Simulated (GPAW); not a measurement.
# Mn3Si (Fm-3m) in GPAW: notebook, part 2 of 2

GPAW 26.7.0.

### 5 Relaxation of cell and atoms, PBEsol+D3(BJ)+ATM, collinear spin, ferromagnetic start

Contents of run.py:

```python
from ase import Atoms
from ase.calculators.mixing import SumCalculator
from ase.filters import FrechetCellFilter
from ase.io import write
from ase.optimize import BFGS
from dftd3.ase import DFTD3
from gpaw import GPAW, PW, setup_paths

setup_paths.insert(0, '.')

atoms = Atoms(['Mn', 'Mn', 'Mn', 'Si'],
              cell=[[0.0, 2.861, 2.861],
                    [2.861, 0.0, 2.861],
                    [2.861, 2.861, 0.0]],
              scaled_positions=[[0.75, 0.75, 0.75],
                                [0.25, 0.25, 0.25],
                                [0.5, 0.5, 0.5],
                                [0.0, 0.0, 0.0]],
              pbc=True)
atoms.set_initial_magnetic_moments([4.0, 4.0, 4.0, 0.0])

calc = GPAW(mode=PW(600),
            xc='PBEsol',
            kpts={'size': (6, 6, 6), 'gamma': True},
            occupations={'name': 'fermi-dirac', 'width': 0.05},
            nbands=44,
            convergence={'density': 1e-05, 'forces': 0.0001},
            maxiter=150,
            txt='gpaw.txt')
atoms.calc = SumCalculator([calc, DFTD3(damping='d3bj', params_tweaks=dict(method='pbesol', atm=True))])
opt = BFGS(FrechetCellFilter(atoms), trajectory='relax.traj', logfile='-')
done = opt.run(fmax=0.02, steps=60)
calc.write('gs.gpw')
write('result.traj', atoms)
print('Converged:', done)
print('Cell:', atoms.cell.cellpar().round(4))
print('Volume:', round(atoms.get_volume(), 4))
print(atoms.get_scaled_positions().round(5))
```

Potentials or basis: PAW data sets generated in the run's folder for this functional, pw.

The run is started by

```
> gpaw-setup -f PBEsol Mn Si
> OMP_NUM_THREADS=1 python run.py
```

gpaw.txt:

```text
__  _  _
 | _ |_)|_||  |
 |__||  | ||/\| - 26.7.0

Input parameters:
  mode=PW(ecut=600.0),
  convergence={'density': 1e-05, 'forces': 0.0001},
  kpts=MonkhorstPack(size=(6, 6, 6), gamma=True),
  maxiter=150,
  nbands=44,
  occupations=Occupations(name='fermi-dirac', width=0.05),
  xc=XC(name='PBEsol')

Diagonalizing LCAO Hamiltonian
Converting LCAO to pw mode

                    Mn

                Mn

           Mn

       Si

Atoms  # Å, Bohr magnetons
|   | symbol |        x |        y |        z |    initial magnetic moments |
|---|--------|----------|----------|----------|-----------------------------|
| 0 |     Mn | 4.291500 | 4.291500 | 4.291500 | ( 0.0000,  0.0000,  4.0000) |
| 1 |     Mn | 1.430500 | 1.430500 | 1.430500 | ( 0.0000,  0.0000,  4.0000) |
| 2 |     Mn | 2.861000 | 2.861000 | 2.861000 | ( 0.0000,  0.0000,  4.0000) |
| 3 |     Si | 0.000000 | 0.000000 | 0.000000 | ( 0.0000,  0.0000,  0.0000) |

Unit cell  # Å
| periodic |        x |        y |        z |  lengths |    angles |
|----------|----------|----------|----------|----------|-----------|
|      yes | 0.000000 | 2.861000 | 2.861000 | 4.046065 | 60.000000 |
|      yes | 2.861000 | 0.000000 | 2.861000 | 4.046065 | 60.000000 |
|      yes | 2.861000 | 2.861000 | 0.000000 | 4.046065 | 60.000000 |
[... 187 lines left out ...]
SCF iterations
|iter     | |      energy | eigst |  dens |force |  magmom |
[... 701 lines left out ...]
Atoms  # Å, Bohr magnetons
|   | symbol |         x |         y |         z |    initial magnetic moments |
|---|--------|-----------|-----------|-----------|-----------------------------|
| 0 |     Mn |  4.161492 |  4.161492 |  4.161492 | ( 0.0000,  0.0000, -0.5050) |
| 1 |     Mn |  1.387164 |  1.387164 |  1.387164 | ( 0.0000,  0.0000, -0.5050) |
| 2 |     Mn |  2.774328 |  2.774328 |  2.774328 | ( 0.0000,  0.0000,  2.0372) |
| 3 |     Si | -0.000000 | -0.000000 | -0.000000 | ( 0.0000,  0.0000,  0.0271) |

Unit cell  # Å
| periodic |        x |        y |        z |  lengths |    angles |
|----------|----------|----------|----------|----------|-----------|
|      yes | 0.000000 | 2.774328 | 2.774328 | 3.923492 | 60.000000 |
|      yes | 2.774328 | 0.000000 | 2.774328 | 3.923492 | 60.000000 |
|      yes | 2.774328 | 2.774328 | 0.000000 | 3.923492 | 60.000000 |
[... 188 lines left out ...]
|iter     | |      energy | eigst |  dens |force |  magmom |
|---------|-|-------------|-------|-------|------|---------|
|iter:   1| |  -38.380205 | -2.10 |       |      |  +1.0934|
|iter:   2| |  -38.378200 | -4.39 | -2.25 |      |  +1.0939|
|iter:   3| |  -38.378727c| -4.29 | -2.33 |      |  +1.0949|
|iter:   4| |  -38.375124c| -4.95 | -2.31 |      |  +1.0961|
|iter:   5| |  -38.375053c| -5.94 | -2.74 |      |  +1.0966|
|iter:   6| |  -38.375213c| -5.60 | -2.89 |      |  +1.0974|
|iter:   7| |  -38.375413c| -6.44 | -3.16 |      |  +1.0969|
|iter:   8| |  -38.375613c| -6.52 | -3.31 |      |  +1.0952|
|iter:   9| |  -38.375785c| -6.41 | -3.42 |      |  +1.0922|
|iter:  10| |  -38.375859c| -6.86 | -3.66 |      |  +1.0890|
|iter:  11| |  -38.375860c| -8.61c| -4.30 |      |  +1.0886|
|iter:  12| |  -38.375865c| -8.75c| -4.63 |      |  +1.0882|
|iter:  13| |  -38.375864c| -7.92c| -5.22c|      |  +1.0882|
|iter:  14| |  -38.375865c| -8.76c| -5.54c|-17.34c|  +1.0881|

Converged in 14 steps
Energy contributions relative to reference atoms: (reference = -102321.634747)

Energy contributions:
  Kinetic:          11.256992
  Coulomb:          -7.314584
  Zero:              0.604257
  External:          0.000000
  Xc:              -42.905864
  Entropy:          -0.033329
  Spinorbit:         0.000000
  ----------------------------
  Free energy:     -38.392529
  Extrapolated:    -38.375865
[... 48 lines left out ...]
Forces  # eV/Ang
|        x |        y |        z |
|----------|----------|----------|
| -0.00000 | -0.00000 |  0.00000 |  # Mn   0
|  0.00000 | -0.00000 | -0.00000 |  # Mn   1
|  0.00000 |  0.00000 | -0.00000 |  # Mn   2
| -0.00000 | -0.00000 |  0.00000 |  # Si   3

# Writing to gs.gpw (mode='')
```

Wall time 11 min (1 thread of Arm Neoverse V1, shared host); peak memory 0.29 GiB.

What came out:

| Item | Value |
| --- | --- |
| Free energy | -39.8017 eV |
| Relaxed volume | 10.68 Å³/atom |
| Relaxed cell | a = 3.923 Å, b = 3.923 Å, c = 3.923 Å, α = 60.00°, β = 60.00°, γ = 60.00° |
| Space group after relaxing (to 0.05 Å) | Fm-3m (No. 225) |
| Energy gained by relaxing | 65.0 meV/atom |
| Ionic steps | 4 |
| Pressure after relaxing | -0.3 GPa |
| Band gap on the k mesh | none (metal or under the smearing width) |
| Net moment | 1.09 μB per cell |
| Site moments | Mn -0.54, +2.10; Si +0.03 μB |
| Dispersion energy per atom | -0.352 eV |

The path:
| step | energy change (eV) | largest force (eV/Å) | pressure (GPa) | volume (Å³) |
| --- | --- | --- | --- | --- |
| 1 | 0.0000 | 0.0000 | -18.48 | 46.84 |
| 2 | -0.0722 | 0.0000 | -16.14 | 46.16 |
| 3 | -0.2557 | 0.0000 | 2.61 | 42.22 |
| 4 | -0.2600 | 0.0000 | -0.27 | 42.71 |

Final structure:
```
Mn Si
1.0
     0.00000    2.77433    2.77433
     2.77433    0.00000    2.77433
     2.77433    2.77433    0.00000
Mn Si
3 1
Direct
  0.75000 0.75000 0.75000
  0.25000 0.25000 0.25000
  0.50000 0.50000 0.50000
  0.00000 0.00000 0.00000
```

Caveat: each step starts from the last one's moments, so a moment once lost doesn't come back; the real-space grid changes only in steps as the cell moves; pairwise dispersion overbinds metals, which lowers pressure and volume.

### 6 Overview

```csv
level,gap on the mesh (eV),pressure (GPa),moment (μB),relaxed volume (Å³/atom)
PBEsol,none,-0.1,1.07,10.88
PBEsol+D3,none,-0.3,1.09,10.67
PBEsol+D3(BJ),none,0.0,1.09,10.61
PBEsol+D3(BJ)+ATM,none,-0.3,1.09,10.68
```

Alike in all rows: task relaxation of cell and atoms; potentials or basis PAW data sets generated in the run's folder for this functional, pw; spin collinear, ferromagnetic start; cell relaxed; k mesh 6 × 6 × 6; cutoff (eV) 600; smearing fermi-dirac 0.05 eV.

Caveats: each step starts from the last one's moments, so a moment once lost doesn't come back; the real-space grid changes only in steps as the cell moves; pairwise dispersion overbinds metals, which lowers pressure and volume (some runs).

Absolute energies hang on the potentials; compare differences alone.
